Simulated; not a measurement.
# SbS2NCl6 (database structure): how the settings move a single-point run

How sensitive is a single-point run of SbS2NCl6 (database structure) to its settings? A reference run comes first, then four runs with altered input.

Program: an electronic-structure code. Level of theory: reference: DFT PBE, plane waves, PAW, scalar-relativistic, no spin polarisation. These are calculated values, not measurements.

## 1. The system as given

Symmetry: Immm, No. 71, orthorhombic system. The conventional cell has a = 7.091 Å, b = 8.000 Å, c = 9.327 Å, α = 90.00°, β = 90.00°, γ = 90.00°. N (site symmetry mmm) is surrounded by 2 S at 1.47 Å. S (site symmetry m2m) is surrounded by 1 N at 1.47 Å. Cl (site symmetry m2m) is surrounded by 1 Sb at 2.36 Å. Around Sb (site symmetry mmm) lie 6 Cl at 2.36 to 2.37 Å. Cl (site symmetry m) has 1 Sb at 2.37 Å as nearest neighbours.

Coordinates:

```
CELL_PARAMETERS angstrom
0.00000 0.00000 7.09144
4.66360 -4.00009 3.54572
4.66360 4.00009 -3.54572
ATOMIC_POSITIONS crystal
N 0.00000 0.50000 0.50000
S 0.18340 0.31660 0.68340
S 0.81660 0.68340 0.31660
Cl 0.29470 0.70530 0.29470
Cl 0.70530 0.29470 0.70530
Sb 0.00000 0.00000 0.00000
Cl 0.23890 0.17780 0.17780
Cl 0.23890 0.82220 0.82220
Cl 0.76110 0.17780 0.17780
Cl 0.76110 0.82220 0.82220
```

## 2. Baseline

File input.yaml:

```yaml
crystal:
  lattice:
    - [0.0, 0.0, 7.091441]
    - [4.6636, -4.000094, 3.54572]
    - [4.6636, 4.000094, -3.54572]
  atoms:
    - { symbol: "N", position: [0.0, 0.5, 0.5] }
    - { symbol: S, position: [0.1834, 0.3166, 0.6834] }
    - { symbol: S, position: [0.8166, 0.6834, 0.3166] }
    - { symbol: Cl, position: [0.2947, 0.7053, 0.2947] }
    - { symbol: Cl, position: [0.7053, 0.2947, 0.7053] }
    - { symbol: Sb, position: [0.0, 0.0, 0.0] }
    - { symbol: Cl, position: [0.2389, 0.1778, 0.1778] }
    - { symbol: Cl, position: [0.2389, 0.8222, 0.8222] }
    - { symbol: Cl, position: [0.7611, 0.1778, 0.1778] }
    - { symbol: Cl, position: [0.7611, 0.8222, 0.8222] }
  symmetry: { tolerance: 0.0003 }
kpoints:
  mp_grid: { grid: [4, 4, 4], shift: [0, 0, 0] }
magnetization:
  spin_polarized: false
scf:
  occupations: { method: fermi_dirac }
hamiltonian:
  pseudopotentials: { kind: paw }
  xc: pbe
basis:
  ecutwfc: 420
output:
  forces: true
  stress: true
  eigenvalues: true
```

Command:

```sh
> dft run input.yaml --threads 1 --pin off --max-ram 2560MiB --backend cpu --events-out ev --progress --plain --runs-dir out
```

The program printed (excerpt; [...] marks lines left out):

```text
Warning: RAYON_NUM_THREADS=1 ignored (pool sized by the plan → 1); use --threads N
[...]
Pseudopotentials: kind: paw
Pseudopotential: N, paw, valence charge 5, recommended cutoff 420 eV (normal), N.paw
Pseudopotential: S, paw, valence charge 6, recommended cutoff 420 eV (normal), S.paw
Pseudopotential: Cl, paw, valence charge 7, recommended cutoff 420 eV (normal), Cl.paw
Pseudopotential: Sb, paw, valence charge 15, recommended cutoff 420 eV (normal), Sb.paw
Functional definition: PBE
[...]
Crystal: 10 atoms, lattice volume = 264.579 Å³
Basis set: ecut = 420 eV, 5173 PW (Γ), exchange–correlation on 96×96×96 points (8 copies of the dense FFT grid, shifted against one another)
Bands: 47, of which v1, the nominal top of the filled ones, is band 37 counted from 1 (36 counted from 0)
Symmetry: 8 space group operations
Space group: Immm (ITA 71), of the structure as read, at distance tolerance 1.9e-3 Å
k-points: 18 of 64
[...]
SCF iter   1: F=—  HF=-15152.656404 eV  |F-HF|=—  |Δ(HF+E_count)|=         —  Δρ=1.16e-3  dr2=2.32e-3  ethr=1.77e-3  ⟨swp⟩=10.2  Hψ=4596  notcnv=0  defer=23
[...]
SCF iter   7: F=-15152.650258 eV  HF=-15152.650258 eV  |F-HF|=2.95e-8  |Δ(HF+E_count)|=   8.09e-8  Δρ=4.13e-6  dr2=5.94e-8  ethr=1.35e-10  ⟨swp⟩=12.1  Hψ=3757  notcnv=0
[...]
SCF converged after 7 iterations
Free energy (F): -15152.650258 eV
[...]
E sigma→0 (E₀):  -15152.650192 eV
Entropy (-TS):   -0.000132 eV (-0.013 meV/atom)
Fermi energy:    2.536427 eV
[...]
--- Forces (eV/Å), atoms counted from 1 ---
  atom   1  N      0.00000000     0.00000000    -0.00000000
  atom   2  S      0.00000000     2.37071399     0.00000015
  atom   3  S      0.00000000    -2.37071399    -0.00000015
  atom   4  Cl     0.00000000     0.61196750     0.00000004
  atom   5  Cl     0.00000000    -0.61196750    -0.00000004
  atom   6  Sb     0.00000000     0.00000000     0.00000000
  atom   7  Cl     0.42110847    -0.00000003     0.44070863
  atom   8  Cl    -0.42110847    -0.00000003     0.44070863
[...]
--- Stress (GPa, compression-positive) ---
        2.774222       0.000000      -0.000000
        0.000000       6.709245       0.000000
       -0.000000       0.000000       2.598712
  P = ⅓ Tr σ = 4.0274 GPa (40.274 kbar)
--- Band table (eV; the first three rows and the last of 18) ---
[...]
```

It took 15 s on 1 thread of Intel Xeon Platinum 8488C (Sapphire Rapids), shared host; peak memory 0.62 GiB.

## 3. Variant: mp_grid.grid [2, 2, 2], xc revpbe

Changes to input.yaml since step 2:

```diff
@@ -18,3 +18,3 @@
 kpoints:
-  mp_grid: { grid: [4, 4, 4], shift: [0, 0, 0] }
+  mp_grid: { grid: [2, 2, 2], shift: [0, 0, 0] }
 magnetization:
@@ -25,3 +25,3 @@
   pseudopotentials: { kind: paw }
-  xc: pbe
+  xc: revpbe
 basis:
```

Command:

```sh
> dft run input.yaml --threads 1 --pin off --max-ram 2560MiB --backend cpu --events-out ev --progress --plain --runs-dir out
```

The program printed (excerpt; [...] marks lines left out):

```text
Warning: RAYON_NUM_THREADS=1 ignored (pool sized by the plan → 1); use --threads N
[...]
[... 5 set-up lines as earlier in the session ...]
Functional definition: revPBE
[...]
Crystal: 10 atoms, lattice volume = 264.579 Å³
Basis set: ecut = 420 eV, 5173 PW (Γ), exchange–correlation on 96×96×96 points (8 copies of the dense FFT grid, shifted against one another)
Bands: 47, of which v1, the nominal top of the filled ones, is band 37 counted from 1 (36 counted from 0)
[... 2 set-up lines as earlier in the session ...]
[...]
SCF converged after 7 iterations
Free energy (F): -15181.143127 eV
[...]
E sigma→0 (E₀):  -15181.143037 eV
Entropy (-TS):   -0.000180 eV (-0.018 meV/atom)
Fermi energy:    2.624947 eV
[...]
--- Forces (eV/Å), atoms counted from 1 ---
  atom   1  N      0.00000000     0.00000000    -0.00000000
  atom   2  S      0.00000000     2.47779641     0.00000015
  atom   3  S      0.00000000    -2.47779641    -0.00000015
  atom   4  Cl     0.00000000     0.63778548     0.00000004
  atom   5  Cl     0.00000000    -0.63778548    -0.00000004
  atom   6  Sb     0.00000000     0.00000000     0.00000000
  atom   7  Cl     0.44658336    -0.00000003     0.46016759
  atom   8  Cl    -0.44658336    -0.00000003     0.46016759
[...]
--- Stress (GPa, compression-positive) ---
        4.157267       0.000000      -0.000000
        0.000000       8.273577       0.000000
       -0.000000       0.000000       4.080070
  P = ⅓ Tr σ = 5.5036 GPa (55.036 kbar)
--- Band table (eV; the first three rows and the last of 5) ---
[...]
```

Wall time 4.1 s (1 thread of Intel Xeon Platinum 8488C (Sapphire Rapids), shared host); peak memory 0.53 GiB.

Total energies don't compare across a change of functional; the pressure goes from 4.0 to 5.5 GPa, the gap on the mesh goes from 1.84 to 1.89 eV and the largest force goes from 2.37 to 2.48 eV/Å. The k-point mesh changed too. Cost: 4.1 s against 15 s.

## 4. Changing settings: mixing.algorithm msr1, mixing.beta 0.2, mixing.ndim 8, xc_grid 2

Changes to input.yaml since step 2:

```diff
@@ -23,2 +23,3 @@
   occupations: { method: fermi_dirac }
+  mixing: { algorithm: msr1, beta: 0.2, ndim: 8 }
 hamiltonian:
@@ -28,2 +29,3 @@
   ecutwfc: 420
+  xc_grid: 2
 output:
```

Command:

```sh
> dft run input.yaml --threads 1 --pin off --max-ram 2560MiB --backend cpu --events-out ev --progress --plain --runs-dir out
```

The program printed (excerpt; [...] marks lines left out):

```text
Warning: RAYON_NUM_THREADS=1 ignored (pool sized by the plan → 1); use --threads N
[...]
[... 6 set-up lines as earlier in the session ...]
[...]
Crystal: 10 atoms, lattice volume = 264.579 Å³
Basis set: ecut = 420 eV, 5173 PW (Γ), exchange–correlation on 96×96×96 points (8 copies of the dense FFT grid, shifted against one another)
Bands: 47, of which v1, the nominal top of the filled ones, is band 37 counted from 1 (36 counted from 0)
[... 2 set-up lines as earlier in the session ...]
[...]
SCF converged after 8 iterations
Free energy (F): -15152.650258 eV
[...]
E sigma→0 (E₀):  -15152.650192 eV
Entropy (-TS):   -0.000132 eV (-0.013 meV/atom)
Fermi energy:    2.536467 eV
[...]
--- Forces (eV/Å), atoms counted from 1 ---
  atom   1  N      0.00000000     0.00000000    -0.00000000
  atom   2  S      0.00000000     2.37123340     0.00000015
  atom   3  S      0.00000000    -2.37123340    -0.00000015
  atom   4  Cl     0.00000000     0.61194405     0.00000004
  atom   5  Cl     0.00000000    -0.61194405    -0.00000004
  atom   6  Sb     0.00000000     0.00000000     0.00000000
  atom   7  Cl     0.42113113    -0.00000003     0.44072053
  atom   8  Cl    -0.42113113    -0.00000003     0.44072053
[...]
--- Stress (GPa, compression-positive) ---
        2.774351       0.000000      -0.000000
        0.000000       6.709957       0.000000
       -0.000000       0.000000       2.598826
  P = ⅓ Tr σ = 4.0277 GPa (40.277 kbar)
--- Band table (eV; the first three rows and the last of 18) ---
[...]
```

Wall time 16 s (1 thread of Intel Xeon Platinum 8488C (Sapphire Rapids), shared host); peak memory 0.62 GiB.

Same state: the changed mixing leaves the energy within 0.5 meV/atom. Cost: 8 SCF cycles against 7.

## 5. Changing settings: occupations.method tetrahedron_uncorrected

Changes to input.yaml since step 2:

```diff
@@ -22,3 +22,3 @@
 scf:
-  occupations: { method: fermi_dirac }
+  occupations: { method: tetrahedron_uncorrected }
 hamiltonian:
```

Command:

```sh
> dft run input.yaml --threads 1 --pin off --max-ram 2560MiB --backend cpu --events-out ev --progress --plain --runs-dir out
```

The program printed (excerpt; [...] marks lines left out):

```text
Warning: RAYON_NUM_THREADS=1 ignored (pool sized by the plan → 1); use --threads N
[...]
[... 6 set-up lines as earlier in the session ...]
[...]
Crystal: 10 atoms, lattice volume = 264.579 Å³
Basis set: ecut = 420 eV, 5173 PW (Γ), exchange–correlation on 96×96×96 points (8 copies of the dense FFT grid, shifted against one another)
Bands: 47, of which v1, the nominal top of the filled ones, is band 37 counted from 1 (36 counted from 0)
[... 2 set-up lines as earlier in the session ...]
[...]
SCF iter   7: F=-15152.650247 eV  HF=-15152.650247 eV  |F-HF|=1.99e-8  |Δ(HF+E_count)|=   1.76e-7  Δρ=3.22e-6  dr2=3.56e-8  ethr=1.35e-10  ⟨swp⟩=9.3  Hψ=3569  notcnv=0
[...]
SCF converged after 7 iterations
Free energy (F): -15152.650247 eV
[...]
E sigma→0 (E₀):  -15152.650247 eV
Fermi energy:    1.631636 eV
[...]
--- Forces (eV/Å), atoms counted from 1 ---
  atom   1  N      0.00000000     0.00000000     0.00000000
  atom   2  S      0.00000000     2.37069766     0.00000015
  atom   3  S      0.00000000    -2.37069766    -0.00000015
  atom   4  Cl     0.00000000     0.61190802     0.00000004
  atom   5  Cl     0.00000000    -0.61190802    -0.00000004
  atom   6  Sb     0.00000000     0.00000000     0.00000000
  atom   7  Cl     0.42109917    -0.00000003     0.44070616
  atom   8  Cl    -0.42109917    -0.00000003     0.44070616
[...]
--- Stress (GPa, compression-positive) ---
        2.774207       0.000000      -0.000000
        0.000000       6.709011       0.000000
       -0.000000       0.000000       2.598687
  P = ⅓ Tr σ = 4.0273 GPa (40.273 kbar)
--- Band table (eV; the first three rows and the last of 18) ---
[...]
```

Wall time 14 s (1 thread of Intel Xeon Platinum 8488C (Sapphire Rapids), shared host); peak memory 0.58 GiB.

Changing the smearing hardly moves the energy: 0.0 meV/atom.

## 6. A run with other settings

Changes to input.yaml since step 2:

```diff
@@ -23,2 +23,4 @@
   occupations: { method: fermi_dirac }
+  mixing: { algorithm: anderson, beta: 0.005, ndim: 1 }
+  max_iter: 75
 hamiltonian:
```

Command:

```sh
> dft run input.yaml --threads 1 --pin off --max-ram 2560MiB --backend cpu --events-out ev --progress --plain --runs-dir out
```

The program printed (excerpt; [...] marks lines left out):

```text
Warning: RAYON_NUM_THREADS=1 ignored (pool sized by the plan → 1); use --threads N
[...]
[... 6 set-up lines as earlier in the session ...]
[...]
Crystal: 10 atoms, lattice volume = 264.579 Å³
Basis set: ecut = 420 eV, 5173 PW (Γ), exchange–correlation on 96×96×96 points (8 copies of the dense FFT grid, shifted against one another)
Bands: 47, of which v1, the nominal top of the filled ones, is band 37 counted from 1 (36 counted from 0)
[... 2 set-up lines as earlier in the session ...]
[...]
SCF converged after 37 iterations
Free energy (F): -15152.650258 eV
[...]
E sigma→0 (E₀):  -15152.650192 eV
Entropy (-TS):   -0.000132 eV (-0.013 meV/atom)
Fermi energy:    2.536445 eV
[...]
--- Forces (eV/Å), atoms counted from 1 ---
  atom   1  N      0.00000000     0.00000000     0.00000000
  atom   2  S      0.00000000     2.37102327     0.00000015
  atom   3  S      0.00000000    -2.37102327    -0.00000015
  atom   4  Cl     0.00000000     0.61193409     0.00000004
  atom   5  Cl     0.00000000    -0.61193409    -0.00000004
  atom   6  Sb     0.00000000     0.00000000     0.00000000
  atom   7  Cl     0.42110775    -0.00000003     0.44070301
  atom   8  Cl    -0.42110775    -0.00000003     0.44070301
[...]
--- Stress (GPa, compression-positive) ---
        2.774266       0.000000      -0.000000
        0.000000       6.709626       0.000000
       -0.000000       0.000000       2.598748
  P = ⅓ Tr σ = 4.0275 GPa (40.275 kbar)
--- Band table (eV; the first three rows and the last of 18) ---
[...]
```

Wall time 85 s (1 thread of Intel Xeon Platinum 8488C (Sapphire Rapids), shared host); peak memory 0.84 GiB.

## 7. Can this result be trusted?

The run converged and reported no error. That alone doesn't make the input a sound one.

The suspect setting: scf.mixing.algorithm is anderson; scf.mixing.beta is 0.005; scf.mixing.ndim is 1. What could go wrong: mixing too weak. The residual crept for many cycles and then fell at once, which so weak a step can't do by itself: the program changed its mixing. Several mixing settings were changed at once, so this run can't tell how much each is to blame.

The way back: delete scf.mixing.algorithm, scf.mixing.beta and scf.mixing.ndim (the default then holds).

Same state: the changed mixing leaves the energy within 0.5 meV/atom. Cost: 37 SCF cycles against 7, 85 s against 15 s.

## 8. Comparison

```tsv
run	ending	energy change	pressure (GPa)	gap (eV)	force (eV/Å)	cycles	time
reference	converged	0	4.0	1.84	2.37	7	15 s
1: mp_grid.grid [2, 2, 2], xc revpbe	converged	not comparable	5.5	1.89	2.48	7	4.1 s
2: mixing.algorithm msr1, mixing.beta 0.2, mixing.ndim 8, xc_grid 2	converged	0.0 meV/atom	4.0	1.84	2.37	8	16 s
3: occupations.method tetrahedron_uncorrected	converged	0.0 meV/atom (σ→0)	4.0	1.84	2.37	7	14 s
4: mixing.algorithm anderson, mixing.beta 0.005, mixing.ndim 1	converged	0.0 meV/atom	4.0	1.84	2.37	37	85 s
```

Residual by cycle in the longest SCF loop of each run; runs are numbered as in the table. The quantity is the density residual dr2, in eV.

```tsv
cycle	reference	run 1	run 2	run 3	run 4
1	0.00232	0.0154	0.00232	0.00243	0.00232
4	2.5e-5	8.6e-5	8.9e-5	3.1e-5	0.00119
8	-	-	3.5e-8	-	0.00114
11	-	-	-	-	0.0011
14	-	-	-	-	0.00106
17	-	-	-	-	0.00103
21	-	-	-	-	9.8e-4
24	-	-	-	-	9.5e-4
27	-	-	-	-	9.2e-4
30	-	-	-	-	8.9e-4
34	-	-	-	-	1.8e-6
37	-	-	-	-	4.3e-9
```

**Reading.** Of the converged runs whose energies compare with the reference's, none moves it noticeably. Of the variants the dearest is «mixing.algorithm anderson, mixing.beta 0.005, mixing.ndim 1» (85 s), the cheapest «mp_grid.grid [2, 2, 2], xc revpbe» (4.1 s), on a shared host.

The reference is no final answer either: the cell is far from equilibrium (4 GPa, forces up to 2.4 eV/Å), so its values aren't those of the relaxed material.

These are semilocal Kohn-Sham gaps, which aren't the measured quantity. Such gaps usually fall short of the measured ones; spin-orbit coupling, left out here, narrows gaps with Sb, so the two errors partly cancel.
